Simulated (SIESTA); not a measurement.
Runs of SIESTA 5.4.2 on Fe. Symmetry: Im-3m, No. 229, cubic system. The conventional cell has a = 2.886 Å, b = 2.886 Å, c = 2.886 Å, α = 90.00°, β = 90.00°, γ = 90.00°. Fe (site symmetry m-3m) has 8 Fe at 2.50 Å as nearest neighbours. 

```tsv
task	level	potentials or basis	energy shift	gap on the mesh (eV)	pressure (GPa)	moment (μB)
band structure	PBE	SG15 1.2 (PBE files) or PseudoDojo by element, DZP (energy shift 0.002 Ry)	0.002 Ry	none	-5.6	2.41
band structure	PBE	PseudoDojo 0.4 standard (PBE files), TZDP (energy shift 0.002 Ry)	0.002 Ry	none	(b)	2.45
band structure	PBE	PseudoDojo 0.4 standard (PBE files), DZ (energy shift 0.01 Ry)	0.01 Ry	none	-28.5	2.66
single point	PBE	PseudoDojo 0.4 standard (PBE files), DZP (energy shift 0.002 Ry)	0.002 Ry	none	-6.1	(a)
band structure	LDA	PseudoDojo 0.4 standard (LDA files), DZP (energy shift 0.002 Ry)	0.002 Ry	none	-25.0	(c)
```

Alike in all rows: spin collinear, ferromagnetic start; cell as given; k mesh 13 × 13 × 13; smearing fermi-dirac 0.05 eV; grid cutoff 800 Ry.

Q: Fill in the values left out.

A: (a) 2.44; (b) -5.4; (c) 2.28.

Caveats: semicore shells carry a single zeta, which can move pressures by several GPa and volumes by a few percent; the basis of atomic orbitals isn't converged, which shifts pressures, moduli and gaps; the basis has no polarisation orbitals (some runs); the pressure on the cell as given is tens of GPa (some runs); so large a pressure means that the cell lies far from this level's equilibrium, or that cutoff or potentials fall short (some runs).

A k mesh can miss the band edges.

A gap of «none» marks a metal or a gap under the smearing width.

Not every run made on this cell is shown here.

Wall-clock times: LDA band structure, 66 s; PBE single point, 66 s; PBE band structure (3 runs), 13 s to 3.3 min each. They ran on one thread of various Arm Neoverse and Intel Xeon processors. Launch command of the longest: `siesta < Fe.fdf > Fe.out 2>&1`. The times give a sense of scale, and aren't a controlled comparison. The hosts were shared, so the times are rough.
